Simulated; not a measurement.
# SnS (Fm-3m): a series of runs, part 2 of 2

Earlier steps stand in the parts before.

## Step 3: Relaxation of cell and atoms, PBEsol, target pressure 20 GPa, at which the enthalpy is minimised

input.yaml

```yaml
crystal:
  lattice:
    - [0.0, 2.9, 2.9]
    - [2.9, 0.0, 2.9]
    - [2.9, 2.9, 0.0]
  atoms:
    - { symbol: Sn, position: [0.5, 0.5, 0.5] }
    - { symbol: S, position: [0.0, 0.0, 0.0] }
kpoints:
  mp_grid: { grid: [8, 8, 8] }
scf:
  occupations: { method: fermi_dirac, width: 0.05 }
hamiltonian:
  xc: pbesol
  pseudopotentials: { kind: all_electron, lapw: { basis_error: 0.001 } }
output:
  forces: true
  stress: true
relax:
  f_tol: 0.02
  max_steps: 60
  cell: { p_target: 20 }
```

Potentials or basis: all-electron LAPW, scalar-relativistic.

Run with:

```console
dft run input.yaml --threads 1 --pin off --max-ram 3072MiB --backend cpu --events-out ev --progress --plain --runs-dir out
```

What it wrote:

```text
Warning: RAYON_NUM_THREADS=1 ignored (pool sized by the plan → 1); use --threads N
The last accepted step is kept in <dir> (removed where the run ends without a failure and the disk answers)
LAPW: plane waves up to 7.128 Å⁻¹, error target 1.0e-3 eV per atom; small_component_spin mean_spin; S in spheres of 1.247 Å, 14 of its electrons in bands, Dirac shells []; Sn in spheres of 1.566 Å, 22 of its electrons in bands, Dirac shells [] (how accurate: hamiltonian.pseudopotentials.lapw.basis_error, Limitations)
Engine: dft, aarch64-unknown-linux-gnu
Pseudopotentials: kind: all_electron
Pseudopotential: Sn, LAPW, valence charge 22, lapw/all_electron/scalar/gaussian/Sn, Koelling and Harmon's equation, gaussian nucleus
Pseudopotential: S, LAPW, valence charge 14, lapw/all_electron/scalar/gaussian/S, Koelling and Harmon's equation, gaussian nucleus
Functional definition: PBEsol
  exchange = pbesol_x
  correlation = pbesol_c
Crystal: 2 atoms, lattice volume = 48.778 Å³
Basis set: ecut = 193.56447805123787 eV, 307 PW (Γ), exchange–correlation at level 2
Bands: 22, of which v1, the nominal top of the filled ones, is band 18 counted from 1 (17 counted from 0)
Symmetry: 48 space group operations
Space group: Fm-3m (ITA 225), of the structure as read, at distance tolerance 3.7e-5 Å
k-points: 29 of 512
Non-local potential: Sn, projectors of the file, none
Non-local potential: S, projectors of the file, none
Initial density: superposition of atomic densities (chi_scale 0.1, normalization cell, long waves kept (reshape's long-wave potential 0.00 eV rms))
Initial wavefunctions: plane waves of lowest kinetic energy (no species holds an atomic orbital)
Functional: x = pbesol(κ = 0.804, μ = 0.12345679012345678), c = pbesol(β = 0.046)
iter 1 solved again at ethr=2.46e-3 eV; its pass at ethr=1.00e-1 eV (dr2=8.87e-1 eV) is discarded
SCF iter   1: F=—  HF=-178861.725938 eV  |F-HF|=—  |Δ(HF+E_count)|=         —  Δρ=2.87e-2  dr2=8.87e-1  ethr=2.46e-3  ⟨swp⟩=2.0  Hψ=4187  notcnv=0
preconditioner: auto → none  [insulator: Δε(μ)=0.459 eV  Ē_g=17.228 eV  σ=0.050 eV  W_gap=0.98  n_scr=14 (ndim 8)  ℏωp=23.8 eV  f_vac=0.003  D(μ)=0.01/eV (n_scr^D=0)  ε∞_Penn≈2.9]
iter 2 solved again at ethr=1.69e-4 eV; its pass at ethr=2.46e-3 eV (dr2=6.08e-2 eV) is discarded
SCF iter   2: F=—  HF=-178861.481170 eV  |F-HF|=—  |Δ(HF+E_count)|=   2.45e-1  Δρ=9.85e-3  dr2=6.09e-2  ethr=1.69e-4  ⟨swp⟩=2.0  Hψ=3415  notcnv=0
SCF iter   3: F=—  HF=-178861.430201 eV  |F-HF|=—  |Δ(HF+E_count)|=   5.10e-2  Δρ=4.02e-3  dr2=1.02e-2  ethr=1.69e-4  ⟨swp⟩=2.3  Hψ=2038  notcnv=0
SCF iter   4: F=—  HF=-178861.429649 eV  |F-HF|=—  |Δ(HF+E_count)|=   5.52e-4  Δρ=4.23e-4  dr2=7.42e-5  ethr=2.82e-5  ⟨swp⟩=2.0  Hψ=1916  notcnv=0
SCF iter   5: F=—  HF=-178861.429579 eV  |F-HF|=—  |Δ(HF+E_count)|=   6.98e-5  Δρ=1.15e-4  dr2=7.83e-6  ethr=2.06e-7  ⟨swp⟩=2.2  Hψ=1921  notcnv=0
SCF iter   6: F=—  HF=-178861.429578 eV  |F-HF|=—  |Δ(HF+E_count)|=   8.53e-7  Δρ=2.67e-5  dr2=6.12e-7  ethr=2.17e-8  ⟨swp⟩=2.5  Hψ=1933  notcnv=0
SCF iter   7: F=-178861.429579 eV  HF=-178861.429579 eV  |F-HF|=9.31e-10  |Δ(HF+E_count)|=   2.49e-8  Δρ=3.77e-6  dr2=8.22e-9  ethr=1.70e-9  ⟨swp⟩=2.0  Hψ=1917  notcnv=0
SCF 1 converged in 7 iterations: F = -178861.429579 eV  dr2 = 8.22e-9
relax step   1: F+E_penalty+E_count = -178861.42957852 eV  Δ(F+E_penalty+E_count) = +0.000e0 eV  max|allowed force component| = 5.423e-31 eV/Å  Δτ_max = 0.0000 Å  P = -1.805 GPa  Ω = 48.778 Å³  (7 SCF iters, accepted)
Crystal: 2 atoms, lattice volume = 41.986 Å³
Basis set: ecut = 213.91257777354335 eV, 307 PW (Γ), exchange–correlation at level 2
Initial density: handed on by an earlier stage of this run
Initial wavefunctions: those handed on with the density
iter 1 solved again at ethr=6.58e-5 eV; its pass at ethr=1.00e-1 eV (dr2=2.37e-2 eV) is discarded
[... 7 lines left out ...]
SCF iter   6: F=-178861.300577 eV  HF=-178861.300577 eV  |F-HF|=7.10e-9  |Δ(HF+E_count)|=   6.22e-8  Δρ=3.35e-6  dr2=4.95e-9  ethr=1.33e-9  ⟨swp⟩=2.1  Hψ=1837  notcnv=0
SCF 2 converged in 6 iterations: F = -178861.300577 eV  dr2 = 4.95e-9
relax step   2: F+E_penalty+E_count = -178861.30057659 eV  Δ(F+E_penalty+E_count) = +1.290e-1 eV  max|allowed force component| = 3.024e-30 eV/Å  Δτ_max = 0.0000 Å  P = +9.235 GPa  Ω = 41.986 Å³  (6 SCF iters, accepted)
Crystal: 2 atoms, lattice volume = 36.987 Å³
Basis set: ecut = 232.77725936079037 eV, 307 PW (Γ), exchange–correlation at level 2
iter 1 solved again at ethr=2.23e-5 eV; its pass at ethr=1.00e-1 eV (dr2=8.04e-3 eV) is discarded
SCF iter   1: F=—  HF=-178860.794627 eV  |F-HF|=—  |Δ(HF+E_count)|=         —  Δρ=3.51e-3  dr2=7.71e-3  ethr=2.23e-5  ⟨swp⟩=3.8  Hψ=3322  notcnv=0
preconditioner: auto → none  [insulator: Δε(μ)=0.358 eV  Ē_g=18.569 eV  σ=0.050 eV  W_gap=0.95  n_scr=14 (ndim 8)  ℏωp=27.3 eV  f_vac=0.000  D(μ)=0.10/eV (n_scr^D=0)  ε∞_Penn≈3.2]
iter 2 solved again at ethr=1.22e-6 eV; its pass at ethr=2.14e-5 eV (dr2=4.38e-4 eV) is discarded
[... 16 lines left out ...]
relax step   4: F+E_penalty+E_count = -178860.98711436 eV  Δ(F+E_penalty+E_count) = -1.945e-1 eV  max|allowed force component| = 7.560e-31 eV/Å  Δτ_max = 0.0000 Å  P = +19.469 GPa  Ω = 38.399 Å³  (4 SCF iters, accepted)
Crystal: 2 atoms, lattice volume = 38.254 Å³
Basis set: ecut = 227.60915685762058 eV, 307 PW (Γ), exchange–correlation at level 2
iter 1 solved again at ethr=6.19e-9 eV; its pass at ethr=1.00e-1 eV (dr2=2.23e-6 eV) is discarded
SCF iter   1: F=—  HF=-178860.969262 eV  |F-HF|=—  |Δ(HF+E_count)|=         —  Δρ=8.82e-5  dr2=5.16e-6  ethr=6.19e-9  ⟨swp⟩=5.0  Hψ=3539  notcnv=0
preconditioner: auto → none  [insulator: Δε(μ)=0.428 eV  Ē_g=18.385 eV  σ=0.050 eV  W_gap=0.97  n_scr=14 (ndim 8)  ℏωp=26.8 eV  f_vac=0.005  D(μ)=0.05/eV (n_scr^D=0)  ε∞_Penn≈3.1]
SCF iter   2: F=—  HF=-178860.969260 eV  |F-HF|=—  |Δ(HF+E_count)|=   1.43e-6  Δρ=2.55e-5  dr2=2.67e-7  ethr=6.19e-9  ⟨swp⟩=2.7  Hψ=1856  notcnv=0
SCF iter   3: F=-178860.969260 eV  HF=-178860.969260 eV  |F-HF|=1.33e-8  |Δ(HF+E_count)|=   1.24e-7  Δρ=1.38e-5  dr2=9.95e-8  ethr=7.43e-10  ⟨swp⟩=2.0  Hψ=1830  notcnv=0
SCF 5 converged in 3 iterations: F = -178860.969260 eV  dr2 = 9.95e-8
relax step   5: F+E_penalty+E_count = -178860.96926014 eV  Δ(F+E_penalty+E_count) = +1.785e-2 eV  max|allowed force component| = 2.925e-30 eV/Å  Δτ_max = 0.0000 Å  P = +19.979 GPa  Ω = 38.254 Å³  (3 SCF iters, accepted)
iter 1 solved again at ethr=2.77e-10 eV; its pass at ethr=1.00e-1 eV (dr2=9.96e-8 eV) is discarded
SCF iter   1: F=—  HF=-178860.969260 eV  |F-HF|=—  |Δ(HF+E_count)|=         —  Δρ=1.38e-5  dr2=9.96e-8  ethr=2.77e-10  ⟨swp⟩=3.6  Hψ=3128  notcnv=0
preconditioner: auto → none  [insulator: Δε(μ)=0.428 eV  Ē_g=18.384 eV  σ=0.050 eV  W_gap=0.97  n_scr=14 (ndim 8)  ℏωp=26.8 eV  f_vac=0.005  D(μ)=0.05/eV (n_scr^D=0)  ε∞_Penn≈3.1]
SCF iter   2: F=-178860.969260 eV  HF=-178860.969260 eV  |F-HF|=3.49e-10  |Δ(HF+E_count)|=   1.50e-8  Δρ=5.98e-6  dr2=1.56e-8  ethr=2.77e-10  ⟨swp⟩=2.0  Hψ=1830  notcnv=0
SCF 6 converged in 2 iterations: F = -178860.969260 eV  dr2 = 1.56e-8
relax step   6: F+E_penalty+E_count = -178860.96926043 eV  Δ(F+E_penalty+E_count) = -2.917e-7 eV  max|allowed force component| = 2.695e-30 eV/Å  Δτ_max = 0.0000 Å  P = +19.979 GPa  Ω = 38.254 Å³  stress off target by 2.06e-2 GPa  SCF on the basis re-selected at this cell (its energy is not comparable with the rows above)  (2 SCF iters)
basis re-selected at this cell: Δ(F+E_penalty+E_count) = -2.917e-7 eV, ΔP = +0.000 GPa vs the last step (what re-selecting the basis moved, after the strain that the cell walked since its last selection, with what the two solves' SCF thresholds leave and, on support functions, any second-order correction that the steps lacked; it is no measure of the basis error at this ecutwfc). This SCF's stress stands 2.06e-2 GPa from its target on what of the cell is left free (relax.cell.stress_tol is 5.00e-2 GPa) and its largest allowed force component is 2.70e-30 eV/Å (relax.f_tol is 2.00e-2 eV/Å): within both
SCF converged after 2 iterations
Free energy (F): -178860.969260 eV
Harris-Foulkes:  -178860.969260 eV  (|F-HF|=3.49e-10)
Internal energy: -178860.968572 eV  (E = F + TS)
E sigma→0 (E₀):  -178860.968916 eV
Entropy (-TS):   -0.000688 eV (-0.344 meV/atom)
Fermi energy:    15.439734 eV
--- Per-component energies (eV) ---
  E_band       = -1837.382572
  E_kinetic    = 187596.538635
  E_xc         = -5105.742399
  E_electrostatic = -361351.764808  (all electrons and nuclei)
  E_smearing   = -0.000688  (= −TS)
  E_closure    = 0.000000  (closes the sum)
  E_atoms      = -178851.961297  (free atoms, spherical and without spin; not in F)
  Σ components = -178860.969260   (vs F -178860.969260, Δ=0.00e0)
  Basis errors (estimates in eV, not in F): energy 4.2e-4 per atom: plane waves 4.0e-4 (2.2e-4 summed), levels above the bands 3.9e-40, relativity 1.4e-8, radial functions 2.4e-5, core shells 1.7e-8; eigenvalues (radial functions only) 3.5e-6; not estimated: angular momenta, meshes, grids; target (lapw.basis_error) 1.0e-3; muffin-tin radii S 1.150 Å, Sn 1.444 Å
--- Forces (eV/Å), atoms counted from 1 ---
  atom   1  Sn    -0.00000000     0.00000000     0.00000000
  atom   2  S      0.00000000    -0.00000000     0.00000000
  max |Σ_I F_I| component: 3.75e-30 eV/Å
--- Stress (GPa, compression-positive) ---
       19.979390      -0.000000      -0.000000
       -0.000000      19.979390      -0.000000
       -0.000000      -0.000000      19.979390
  P = ⅓ Tr σ = 19.9794 GPa (199.794 kbar)
--- Relaxed structure (5 steps of the walk, 5 accepted, 1 SCFs on fresh bases) ---
  F+E_penalty+E_count = -178860.96926043 eV   max|allowed force component| = 2.695e-30 eV/Å   (the final SCF, on the basis selected at the relaxed cell)
  cell:  # Å, volume = 38.2541 Å³
    - [-5.58580159106179e-33, 2.6743359554696506, 2.6743359554696506]
    - [2.6743359554696506, -6.913782927135203e-33, 2.6743359554696506]
    - [2.6743359554696506, 2.6743359554696506, -5.792801079898173e-33]
  atoms:
    - { symbol: Sn, position: [0.5000000000000001, 0.5000000000000001, 0.5000000000000001] }
    - { symbol: S, position: [1.5219273985834917e-35, -1.6602844348182508e-35, -1.1068562898795299e-35] }
```

It took 32 s on 1 thread of Arm Neoverse N1, shared host; peak memory 0.28 GiB.

Results:

| Item | Value |
| --- | --- |
| Free energy | -178860.9693 eV |
| Relaxed volume | 19.13 Å³/atom |
| Relaxed cell | a = 3.782 Å, b = 3.782 Å, c = 3.782 Å, α = 60.00°, β = 60.00°, γ = 60.00° |
| Space group after relaxing (to 0.05 Å) | Fm-3m (No. 225) |
| Energy change on relaxing (the enthalpy is what falls) | +230.2 meV/atom |
| Ionic steps | 6 |
| Pressure after relaxing | 20.0 GPa |

Step by step:
```
step  energy change (eV)  largest force (eV/Å)  volume (Å³)
   1              0.0000                0.0000        48.78
   2              0.1290                0.0000        41.99
   3              0.6369                0.0000        36.99
   4              0.4425                0.0000        38.40
   5              0.4603                0.0000        38.25
   6              0.4603                0.0000        38.25
```

Final structure:
```xyz
2
Lattice="0.0000 2.6743 2.6743 2.6743 0.0000 2.6743 2.6743 2.6743 0.0000" Properties=species:S:1:pos:R:3 pbc="T T T"
Sn    2.6743    2.6743    2.6743
S     0.0000    0.0000    0.0000
```

Caveat: the volume moved by over 15 %.

## Step 4: Relaxation of cell and atoms, PBEsol, target pressure 30 GPa, at which the enthalpy is minimised

input.yaml, as its differences from that of step 3:

```diff
@@ -21,2 +21,2 @@
   max_steps: 60
-  cell: { p_target: 20 }
+  cell: { p_target: 30 }
```

Potentials or basis: all-electron LAPW, scalar-relativistic.

Run with:

```console
dft run input.yaml --threads 1 --pin off --max-ram 3072MiB --backend cpu --events-out ev --progress --plain --runs-dir out
```

What it wrote:

```text
Warning: RAYON_NUM_THREADS=1 ignored (pool sized by the plan → 1); use --threads N
[... 1 set-up line as earlier in the session ...]
LAPW: plane waves up to 7.128 Å⁻¹, error target 1.0e-3 eV per atom; small_component_spin mean_spin; S in spheres of 1.247 Å, 14 of its electrons in bands, Dirac shells []; Sn in spheres of 1.566 Å, 22 of its electrons in bands, Dirac shells [] (how accurate: hamiltonian.pseudopotentials.lapw.basis_error, Limitations)
[... 7 set-up lines as earlier in the session ...]
Crystal: 2 atoms, lattice volume = 48.778 Å³
Basis set: ecut = 193.56447805123787 eV, 307 PW (Γ), exchange–correlation at level 2
Bands: 22, of which v1, the nominal top of the filled ones, is band 18 counted from 1 (17 counted from 0)
[... 1 set-up line as earlier in the session ...]
[... 82 lines left out ...]
  E_smearing   = -0.002033  (= −TS)
  E_closure    = 0.000000  (closes the sum)
  E_atoms      = -178851.961297  (free atoms, spherical and without spin; not in F)
  Σ components = -178860.589879   (vs F -178860.589879, Δ=0.00e0)
  Basis errors (estimates in eV, not in F): energy 4.5e-4 per atom: plane waves 4.3e-4 (2.4e-4 summed), levels above the bands 3.8e-39, relativity 1.4e-8, radial functions 2.6e-5, core shells 3.4e-8; eigenvalues (radial functions only) 3.8e-6; not estimated: angular momenta, meshes, grids; target (lapw.basis_error) 1.0e-3; muffin-tin radii S 1.125 Å, Sn 1.412 Å
--- Forces (eV/Å), atoms counted from 1 ---
  atom   1  Sn     0.00000000    -0.00000000     0.00000000
  atom   2  S     -0.00000000    -0.00000000     0.00000000
  max |Σ_I F_I| component: 1.08e-30 eV/Å
--- Stress (GPa, compression-positive) ---
       29.999990       0.000000      -0.000000
        0.000000      29.999990       0.000000
       -0.000000       0.000000      29.999990
  P = ⅓ Tr σ = 30.0000 GPa (300.000 kbar)
--- Relaxed structure (5 steps of the walk, 5 accepted, 1 SCFs on fresh bases) ---
  F+E_penalty+E_count = -178860.58987950 eV   max|allowed force component| = 5.752e-31 eV/Å   (the final SCF, on the basis selected at the relaxed cell)
  cell:  # Å, volume = 35.7994 Å³
    - [9.920052456315234e-34, 2.615865755130688, 2.615865755130688]
    - [2.615865755130688, 2.2849558930244523e-33, 2.615865755130688]
    - [2.615865755130688, 2.615865755130688, -1.9744566627470404e-34]
  atoms:
    - { symbol: Sn, position: [0.5, 0.5, 0.5] }
    - { symbol: S, position: [7.26374440233352e-36, -5.880174039986998e-36, -1.6948736938765076e-35] }
```

It took 31 s on 1 thread of Arm Neoverse N1, shared host; peak memory 0.28 GiB.

Results:

| Property | Result |
| --- | --- |
| Free energy | -178860.5899 eV |
| Relaxed volume | 17.90 Å³/atom |
| Relaxed cell | a = 3.699 Å, b = 3.699 Å, c = 3.699 Å, α = 60.00°, β = 60.00°, γ = 60.00° |
| Space group after relaxing (to 0.05 Å) | Fm-3m (No. 225) |
| Energy change on relaxing (the enthalpy is what falls) | +419.8 meV/atom |
| Ionic steps | 6 |
| Pressure after relaxing | 30.0 GPa |

Step by step:
```
step  energy change (eV)  largest force (eV/Å)  volume (Å³)
   1              0.0000                0.0000        48.78
   2              0.1290                0.0000        41.99
   3              0.8291                0.0000        35.86
   4              0.8428                0.0000        35.78
   5              0.8397                0.0000        35.80
   6              0.8397                0.0000        35.80
```

Final structure:
```
CELL_PARAMETERS angstrom
0.00000 2.61587 2.61587
2.61587 0.00000 2.61587
2.61587 2.61587 0.00000
ATOMIC_POSITIONS crystal
Sn 0.50000 0.50000 0.50000
S 0.00000 0.00000 0.00000
```

Caveat: the volume moved by over 15 %.

## Step 5: Summary

| cell | pressure (GPa) |
| --- | --- |
| relaxed to 10 GPa | 10.0 |
| relaxed to 20 GPa | 20.0 |
| relaxed to 30 GPa | 30.0 |

Alike in all rows: task relaxation of cell and atoms; level PBEsol; potentials or basis all-electron LAPW, scalar-relativistic; no spin polarisation; k mesh 8 × 8 × 8; smearing fermi-dirac 0.05 eV; basis error allowed 0.001 eV/atom.

Caveats: the volume moved by over 15 % (some runs).

Compare energies only between runs with the same functional and basis.
